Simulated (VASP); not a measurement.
# BaZrO3 (Pm-3m) in VASP: further runs

Aim: see how the results for BaZrO3 move with the level of theory and the settings. Levels: HSE06, PBE0, PBE-EpsX, PBEsol. Tasks: band structure, phonons.

Everything below comes from runs of VASP 6.6.1. Logs are shortened: lines on timing, memory, paths and dates and some standing lists are left out, and cuts for length are marked.

### 1 The structure

Symmetry: Pm-3m, No. 221, cubic system. The conventional cell has a = 4.189 Å, b = 4.189 Å, c = 4.189 Å, α = 90.00°, β = 90.00°, γ = 90.00°. Ba (site symmetry m-3m) is surrounded by 12 O at 2.96 Å. Around Zr (site symmetry m-3m) lie 6 O at 2.09 Å. Around O (site symmetry 4/mmm) lie 2 Zr at 2.09 Å.

### 2 Band structure, HSE06

File POSCAR:

```
BaZrO3                                  
1.0
    4.1893664085      0.0000000000      0.0000000000
    0.0000000000      4.1893664085      0.0000000000
    0.0000000000      0.0000000000      4.1893664085
  Ba              Zr              O             
     1     1     3
Direct
     0.0000000000000000    0.0000000000000000    0.0000000000000000
     0.5000000000000000    0.5000000000000000    0.5000000000000000
     0.0000000000000000    0.5000000000000000    0.5000000000000000
     0.5000000000000000    0.0000000000000000    0.5000000000000000
     0.5000000000000000    0.5000000000000000    0.0000000000000000
```

File INCAR.step1:

```
ALGO = Normal ; EDIFF = 1E-5
ENCUT = 520 ; GGA = PE
ISIF = 2 ; ISMEAR = 0
KPAR = 4 ; LASPH = T
LCHARG = F ; LMAXMIX = 4
LREAL = F ; LWAVE = T
NELM = 80 ; PREC = Accurate
SIGMA = 0.03
```

File INCAR.step2:

```
ALGO = Normal ; EDIFF = 1E-6
ENCUT = 520 ; GGA = PE
HFSCREEN = 0.2 ; ISIF = 2
ISMEAR = 0 ; ISTART = 1
KPAR = 4 ; LASPH = T
LCHARG = F ; LHFCALC = T
LMAXMIX = 4 ; LREAL = F
LWAVE = F ; NELM = 80
PREC = Accurate ; PRECFOCK = Fast
SIGMA = 0.03
```

File KPOINTS:

```
k-points
0
Gamma
  4 4 4
```

File KPOINTS_OPT:

```
explicit points
4
Reciprocal
 0.0000000000  0.0000000000  0.0000000000 1
 0.5000000000  0.5000000000  0.0000000000 1
 0.5000000000  0.5000000000  0.5000000000 1
 0.0000000000  0.5000000000  0.0000000000 1
```

Potentials or basis: VASP PAW PBE potentials, release 64 (Ba_sv, Zr_sv, O).

Launch:

```
cat potpaw_PBE.64/Ba_sv/POTCAR potpaw_PBE.64/Zr_sv/POTCAR potpaw_PBE.64/O/POTCAR > POTCAR
cp INCAR.step1 INCAR
mpirun -np 4 vasp_std > vasp.out
cp INCAR.step2 INCAR
mpirun -np 4 vasp_std > vasp.out
```

OUTCAR:

```text
EDIFF = 1E-6
   ENCUT = 520
   GGA = PE
   HFSCREEN = 0.2
   ISIF = 2
   ISMEAR = 0
   ISTART = 1
   LASPH = T
   LHFCALC = T
   LREAL = F
   NELM = 80
   PREC = Accurate
   PRECFOCK = Fast

 ion  position               nearest neighbor table
   1  0.000  0.000  0.000-   3 2.96   4 2.96   5 2.96   3 2.96   4 2.96   3 2.96   5 2.96   3 2.96
                             4 2.96   5 2.96   4 2.96   5 2.96   2 3.63   2 3.63   2 3.63   2 3.63
   2  0.500  0.500  0.500-   3 2.09   4 2.09   5 2.09   5 2.09   4 2.09   3 2.09   1 3.63   1 3.63
                             1 3.63   1 3.63   1 3.63   1 3.63   1 3.63   1 3.63
   3  0.000  0.500  0.500-   2 2.09   2 2.09   1 2.96   1 2.96   1 2.96   1 2.96
   4  0.500  0.000  0.500-   2 2.09   2 2.09   1 2.96   1 2.96   1 2.96   1 2.96
   5  0.500  0.500  0.000-   2 2.09   2 2.09   1 2.96   1 2.96   1 2.96   1 2.96

  LATTYP: Found a simple cubic cell.
 ALAT       =     4.1893664085

  Lattice vectors:

 A1 = (   4.1893664085,   0.0000000000,   0.0000000000)
 A2 = (   0.0000000000,   4.1893664085,   0.0000000000)
 A3 = (   0.0000000000,   0.0000000000,   4.1893664085)

Analysis of symmetry for initial positions (statically):
=====================================================================
 Subroutine PRICEL returns:
 Original cell was already a primitive cell.

 Routine SETGRP: Setting up the symmetry group for a
 simple cubic supercell.

 Subroutine GETGRP returns: Found 48 space group operations
 (whereof 48 operations were pure point group operations)
 out of a pool of 48 trial point group operations.

The static configuration has the point symmetry O_h .

Analysis of symmetry for dynamics (positions and initial velocities):
=====================================================================
 Subroutine PRICEL returns:
 Original cell was already a primitive cell.

 Routine SETGRP: Setting up the symmetry group for a
 simple cubic supercell.

 Subroutine GETGRP returns: Found 48 space group operations
 (whereof 48 operations were pure point group operations)
 out of a pool of 48 trial point group operations.

The dynamic configuration has the point symmetry O_h .

 Subroutine INISYM returns: Found 48 space group operations
 (whereof 48 operations are pure point group operations),
 and found     1 'primitive' translations

[... 93 lines left out ...]
   POTIM  = 0.5000    time-step for ionic-motion
   TEBEG  =    0.0;   TEEND  =   0.0 temperature during run
   PSTRESS=    0.0 pullay stress
   NELECT =      40.0000    total number of electrons
   NUPDOWN=      -1.0000    fix difference up-down
   EMIN   =  10.00;   EMAX   =-10.00  energy-range for DOS
   EFERMI =   0.00;   METHOD = LEGACY
   ISMEAR =     0;   SIGMA  =   0.03  broadening in eV -4-tet -1-fermi 0-gaus
   EFERMI_NEDOS =   21; number of points for ismear=-14 and -15
   IALGO  =     38    algorithm
   IMIX   =      1    mixing-type and parameters
     AMIX     =   0.40;   BMIX     =  1.00
     AMIX_MAG =   1.60;   BMIX_MAG =  1.00
  volume/ion in A,a.u.               =      14.71        99.24
  Fermi-wavevector in a.u.,A,eV,Ry     =   1.336431  2.525488 24.300649  1.786047
  Thomas-Fermi vector in A             =   2.465058
   LORBIT       =      0    0 simple, 1 ext, 2 COOP (PROOUT), +10 PAW based schemes
   GGA     = PE    functional components
   LHFCALC =     T    Hartree Fock is set to
   PRECFOCK=fast      Normal, Fast or Accurate (Low or Medium for compatibility)
   ENCUT4O =  -1.0   cutoff for four orbital integrals eV
   NKREDX  =     1    reduce k-point grid by
   NKREDY  =     1    reduce k-point grid by
   NKREDZ  =     1    reduce k-point grid by
   AEXX    =    0.2500 exact exchange contribution
   HFSCREEN=    0.2000 screening length (either q_TF or 0.3 A-1)
   HFSCREENC=   0.2000 screening length for correlation (either q_TF or 0.3 A-1)
   ENCUTFOCK=  -1.0 apply spherical cutoff to Coloumb kernel
   IVDW    =     0    specifies the selected vdW correction
   LEPSILON=     F    determine dielectric tensor
   LRPA    =     F    only Hartree local field effects (RPA)
 non-spin polarized calculation
 Gauss-broadening in eV      SIGMA  =   0.03
  energy-cutoff  :      520.00
  volume of cell :       73.53
 maximum number of plane-waves:      2000
 NGX is ok and might be reduce to    32
  NGX = 18; NGY = 18; NGZ = 18

 number of electron      40.0000001 magnetization

 Free energy of the ion-electron system (eV)
  ---------------------------------------------------
  ext. energy  EPLUGINS =         0.00000000
  ---------------------------------------------------
  free energy    TOTEN  =       -49.90616779 eV

  energy without entropy =      -49.90616779  energy(sigma->0) =      -49.90616779

 E-fermi :   2.9990     XC(G=0):  -8.8572

 val. band max:        2.7490860962   @ k =   0.5000   0.5000   0.5000
 cond. band min:       7.4442278429   @ k =   0.0000   0.0000   0.0000
 fundamental gap:      4.6951417467
 Fermi energy:         2.9989975217

 k-point     1 :       0.0000    0.0000    0.0000
  band No.  band energies     occupation
      1     -47.1379      2.00000
      2     -23.9270      2.00000
      3     -23.9248      2.00000
      4     -23.9248      2.00000
      5     -23.9248      2.00000
      6     -15.2232      2.00000
[... 259 lines left out ...]
     23      10.3117      0.00000
     24      11.6383      0.00000

------------------------ aborting loop because EDIFF is reached ----------------------------------------

  FORCE on cell =-STRESS in cart. coord.  units (eV):
  Direction    XX          YY          ZZ          XY          YZ          ZX
  --------------------------------------------------------------------------------------
  -------------------------------------------------------------------------------------
  Total        0.6326882      0.6326882      0.6326882     -0.0000000      0.0000000     -0.0000000
  in kB       13.7865393     13.7865393     13.7865393     -0.0000000      0.0000000     -0.0000000
  external PRESSURE =      13.7865393 kB  Pullay stress =       0.0000000 kB

 VOLUME and BASIS-vectors are now :
 -----------------------------------------------------------------------------
  energy-cutoff  :      520.00
  volume of cell :       73.53
      direct lattice vectors                 reciprocal lattice vectors
     4.189366408  0.000000000  0.000000000     0.238699579  0.000000000  0.000000000
     0.000000000  4.189366408  0.000000000     0.000000000  0.238699579  0.000000000
     0.000000000  0.000000000  4.189366408     0.000000000  0.000000000  0.238699579

 POSITION                                       TOTAL-FORCE (eV/Angst)
 -----------------------------------------------------------------------------------
      0.00000      0.00000      0.00000         0.000000      0.000000      0.000000
      2.09468      2.09468      2.09468         0.000000      0.000000      0.000000
      0.00000      2.09468      2.09468         0.000000      0.000000      0.000000
      2.09468      0.00000      2.09468         0.000000      0.000000      0.000000
      2.09468      2.09468      0.00000         0.000000      0.000000      0.000000
 -----------------------------------------------------------------------------------
    total drift:                                0.000000      0.000001      0.000000

  FREE ENERGIE OF THE ION-ELECTRON SYSTEM (eV)
  ---------------------------------------------------
  free  energy   TOTEN  =       -49.9061677926 eV

  energy  without entropy=      -49.9061677926  energy(sigma->0) =      -49.90616779
```

OUTCAR.step1:

```text
EDIFF = 1E-5
   ENCUT = 520
   GGA = PE
   ISIF = 2
[... 490 lines left out ...]
      2.09468      2.09468      2.09468         0.000000      0.000000      0.000000
      0.00000      2.09468      2.09468         0.000000      0.000000      0.000000
      2.09468      0.00000      2.09468         0.000000      0.000000      0.000000
      2.09468      2.09468      0.00000         0.000000      0.000000      0.000000
 -----------------------------------------------------------------------------------
    total drift:                                0.000000     -0.000000     -0.000000

  FREE ENERGIE OF THE ION-ELECTRON SYSTEM (eV)
  ---------------------------------------------------
  free  energy   TOTEN  =       -41.6724388342 eV

  energy  without entropy=      -41.6724388342  energy(sigma->0) =      -41.67243883
```

OSZICAR.step1:

```text
N       E                     dE             d eps       ncg     rms          rms(c)
DAV:   1     0.334335487967E+03    0.33434E+03   -0.22299E+04   480   0.163E+03
DAV:   2    -0.278899030906E+02   -0.36223E+03   -0.35503E+03   608   0.397E+02
DAV:   3    -0.488104757855E+02   -0.20921E+02   -0.20903E+02   832   0.949E+01
DAV:   4    -0.492414852002E+02   -0.43101E+00   -0.43090E+00   640   0.114E+01
DAV:   5    -0.492503030373E+02   -0.88178E-02   -0.88174E-02   728   0.124E+00    0.304E+01
DAV:   6    -0.417016734827E+02    0.75486E+01   -0.48341E+01   576   0.446E+01    0.137E+01
DAV:   7    -0.416846855234E+02    0.16988E-01   -0.34551E+00   712   0.108E+01    0.788E+00
DAV:   8    -0.416710807228E+02    0.13605E-01   -0.29943E-01   600   0.447E+00    0.702E-01
DAV:   9    -0.416710429215E+02    0.37801E-04   -0.51484E-02   696   0.133E+00    0.454E-01
DAV:  10    -0.416727072302E+02   -0.16643E-02   -0.13902E-02   680   0.107E+00    0.215E-01
DAV:  11    -0.416723927105E+02    0.31452E-03   -0.17229E-03   640   0.366E-01    0.349E-02
DAV:  12    -0.416724385565E+02   -0.45846E-04   -0.14373E-04   608   0.936E-02    0.266E-02
DAV:  13    -0.416724388342E+02   -0.27773E-06   -0.11542E-05   472   0.240E-02
   1 F= -.41672439E+02 E0= -.41672439E+02  d E =-.177773E-30
```

Wall time 4.3 min (4 MPI ranks of Intel Xeon 6975P-C (Granite Rapids), shared host); peak memory 0.32 GiB.

What came out:

```
Free energy             : -49.9062 eV
Pressure                : 1.4 GPa
Band gap on the k mesh  : 4.70 eV, indirect (least direct gap 4.98 eV)
Band gap along the path : 4.70 eV, indirect (least direct gap 4.98 eV)
```

Caveat: the PAW data sets were made with another functional, which shifts forces and pressure a little; spin-orbit coupling is left out, which moves the levels of the heavy elements.

### 3 Band structure, PBE0

POSCAR is that of step 2.

INCAR.step1 is that of step 2.

File INCAR.step2:

```
AEXX = 0.25 ; ALGO = Normal
EDIFF = 1E-6 ; ENCUT = 520
GGA = PE ; HFRCUT = -1
ISIF = 2 ; ISMEAR = 0
ISTART = 1 ; KPAR = 4
LASPH = T ; LCHARG = F
LHFCALC = T ; LMAXMIX = 4
LREAL = F ; LWAVE = F
NELM = 80 ; PREC = Accurate
PRECFOCK = Fast ; SIGMA = 0.03
```

KPOINTS is that of step 2.

KPOINTS_OPT is that of step 2.

Potentials or basis: VASP PAW PBE potentials, release 64 (Ba_sv, Zr_sv, O).

Launch:

```
cat potpaw_PBE.64/Ba_sv/POTCAR potpaw_PBE.64/Zr_sv/POTCAR potpaw_PBE.64/O/POTCAR > POTCAR
cp INCAR.step1 INCAR
mpirun -np 4 vasp_std > vasp.out
cp INCAR.step2 INCAR
mpirun -np 4 vasp_std > vasp.out
```

OUTCAR:

```text
AEXX = 0.25
   EDIFF = 1E-6
   ENCUT = 520
   GGA = PE
   ISIF = 2
   ISMEAR = 0
   ISTART = 1
   LASPH = T
   LHFCALC = T
   LREAL = F
   NELM = 80
   PREC = Accurate
   PRECFOCK = Fast

 ion  position               nearest neighbor table
   1  0.000  0.000  0.000-   3 2.96   4 2.96   5 2.96   3 2.96   4 2.96   3 2.96   5 2.96   3 2.96
                             4 2.96   5 2.96   4 2.96   5 2.96   2 3.63   2 3.63   2 3.63   2 3.63
   2  0.500  0.500  0.500-   3 2.09   4 2.09   5 2.09   5 2.09   4 2.09   3 2.09   1 3.63   1 3.63
                             1 3.63   1 3.63   1 3.63   1 3.63   1 3.63   1 3.63
   3  0.000  0.500  0.500-   2 2.09   2 2.09   1 2.96   1 2.96   1 2.96   1 2.96
   4  0.500  0.000  0.500-   2 2.09   2 2.09   1 2.96   1 2.96   1 2.96   1 2.96
   5  0.500  0.500  0.000-   2 2.09   2 2.09   1 2.96   1 2.96   1 2.96   1 2.96

  LATTYP: Found a simple cubic cell.
 ALAT       =     4.1893664085

  Lattice vectors:

 A1 = (   4.1893664085,   0.0000000000,   0.0000000000)
 A2 = (   0.0000000000,   4.1893664085,   0.0000000000)
 A3 = (   0.0000000000,   0.0000000000,   4.1893664085)

Analysis of symmetry for initial positions (statically):
[... 176 lines left out ...]
 val. band max:        2.3740183258   @ k =   0.5000   0.5000   0.5000
 cond. band min:       7.7995568079   @ k =   0.0000   0.0000   0.0000
 fundamental gap:      5.4255384821
 Fermi energy:         2.6060834963

 k-point     1 :       0.0000    0.0000    0.0000
  band No.  band energies     occupation
      1     -47.5557      2.00000
      2     -24.3309      2.00000
      3     -24.3309      2.00000
      4     -24.3309      2.00000
      5     -24.3192      2.00000
      6     -15.6205      2.00000
[... 259 lines left out ...]
     23      10.6635      0.00000
     24      12.0248      0.00000

------------------------ aborting loop because EDIFF is reached ----------------------------------------

  FORCE on cell =-STRESS in cart. coord.  units (eV):
  Direction    XX          YY          ZZ          XY          YZ          ZX
  --------------------------------------------------------------------------------------
  -------------------------------------------------------------------------------------
  Total        0.6213467      0.6213467      0.6213467      0.0000000     -0.0000000      0.0000000
  in kB       13.5394048     13.5394048     13.5394048      0.0000000     -0.0000000      0.0000000
  external PRESSURE =      13.5394048 kB  Pullay stress =       0.0000000 kB

 VOLUME and BASIS-vectors are now :
 -----------------------------------------------------------------------------
  energy-cutoff  :      520.00
  volume of cell :       73.53
      direct lattice vectors                 reciprocal lattice vectors
     4.189366408  0.000000000  0.000000000     0.238699579  0.000000000  0.000000000
     0.000000000  4.189366408  0.000000000     0.000000000  0.238699579  0.000000000
     0.000000000  0.000000000  4.189366408     0.000000000  0.000000000  0.238699579

 POSITION                                       TOTAL-FORCE (eV/Angst)
 -----------------------------------------------------------------------------------
      0.00000      0.00000      0.00000         0.000000      0.000000      0.000000
      2.09468      2.09468      2.09468         0.000000      0.000000      0.000000
      0.00000      2.09468      2.09468         0.000000      0.000000      0.000000
      2.09468      0.00000      2.09468         0.000000      0.000000      0.000000
      2.09468      2.09468      0.00000         0.000000      0.000000      0.000000
 -----------------------------------------------------------------------------------
    total drift:                                0.000000      0.000001      0.000000

  FREE ENERGIE OF THE ION-ELECTRON SYSTEM (eV)
  ---------------------------------------------------
  free  energy   TOTEN  =       -52.5315342377 eV

  energy  without entropy=      -52.5315342377  energy(sigma->0) =      -52.53153424
```

OUTCAR.step1:

```text
EDIFF = 1E-5
   ENCUT = 520
   GGA = PE
   ISIF = 2
[... 490 lines left out ...]
      2.09468      2.09468      2.09468         0.000000      0.000000      0.000000
      0.00000      2.09468      2.09468         0.000000      0.000000      0.000000
      2.09468      0.00000      2.09468         0.000000      0.000000      0.000000
      2.09468      2.09468      0.00000         0.000000      0.000000      0.000000
 -----------------------------------------------------------------------------------
    total drift:                                0.000000     -0.000000     -0.000000

  FREE ENERGIE OF THE ION-ELECTRON SYSTEM (eV)
  ---------------------------------------------------
  free  energy   TOTEN  =       -41.6724388342 eV

  energy  without entropy=      -41.6724388342  energy(sigma->0) =      -41.67243883
```

OSZICAR.step1:

```text
N       E                     dE             d eps       ncg     rms          rms(c)
DAV:   1     0.334335487967E+03    0.33434E+03   -0.22299E+04   480   0.163E+03
DAV:   2    -0.278899030906E+02   -0.36223E+03   -0.35503E+03   608   0.397E+02
DAV:   3    -0.488104757855E+02   -0.20921E+02   -0.20903E+02   832   0.949E+01
DAV:   4    -0.492414852002E+02   -0.43101E+00   -0.43090E+00   640   0.114E+01
DAV:   5    -0.492503030373E+02   -0.88178E-02   -0.88174E-02   728   0.124E+00    0.304E+01
DAV:   6    -0.417016734827E+02    0.75486E+01   -0.48341E+01   576   0.446E+01    0.137E+01
DAV:   7    -0.416846855234E+02    0.16988E-01   -0.34551E+00   712   0.108E+01    0.788E+00
DAV:   8    -0.416710807228E+02    0.13605E-01   -0.29943E-01   600   0.447E+00    0.702E-01
DAV:   9    -0.416710429215E+02    0.37801E-04   -0.51484E-02   696   0.133E+00    0.454E-01
DAV:  10    -0.416727072302E+02   -0.16643E-02   -0.13902E-02   680   0.107E+00    0.215E-01
DAV:  11    -0.416723927105E+02    0.31452E-03   -0.17229E-03   640   0.366E-01    0.349E-02
DAV:  12    -0.416724385565E+02   -0.45846E-04   -0.14373E-04   608   0.936E-02    0.266E-02
DAV:  13    -0.416724388342E+02   -0.27773E-06   -0.11542E-05   472   0.240E-02
   1 F= -.41672439E+02 E0= -.41672439E+02  d E =-.177773E-30
```

It took 4.1 min on 4 MPI ranks of Intel Xeon 6975P-C (Granite Rapids), shared host; peak memory 0.23 GiB.

Results:

| Quantity | Value |
| --- | --- |
| Free energy | -52.5315 eV |
| Pressure | 1.4 GPa |
| Band gap on the k mesh | 5.43 eV, indirect (least direct gap 5.72 eV) |
| Band gap along the path | 5.43 eV, indirect (least direct gap 5.72 eV) |

Levels at points of the mesh, in eV from the valence-band top:
| k point | band 16 | band 17 | band 18 | band 19 | band 20 | band 21 | band 22 | band 23 | band 24 |
| --- | --- | --- | --- | --- | --- | --- | --- | --- | --- |
| (0.00, 0.00, 0.00) | -1.07 | -1.07 | -0.29 | -0.29 | -0.29 | 5.43 | 5.43 | 5.43 | 6.88 |
| (0.50, 0.00, 0.00) | -1.84 | -1.84 | -1.78 | -0.57 | -0.57 | 5.92 | 8.19 | 8.19 | 8.79 |
| (0.50, 0.50, 0.00) | -2.56 | -1.00 | -1.00 | -0.98 | -0.08 | 8.15 | 8.15 | 8.90 | 8.95 |
| (0.50, 0.50, 0.50) | -2.70 | -2.70 | 0.00 | 0.00 | 0.00 | 8.29 | 8.29 | 8.29 | 9.65 |

Caveat: the PAW data sets were made with another functional, which shifts forces and pressure a little; spin-orbit coupling is left out, which moves the levels of the heavy elements.

(Continued in part 2 of 2.)
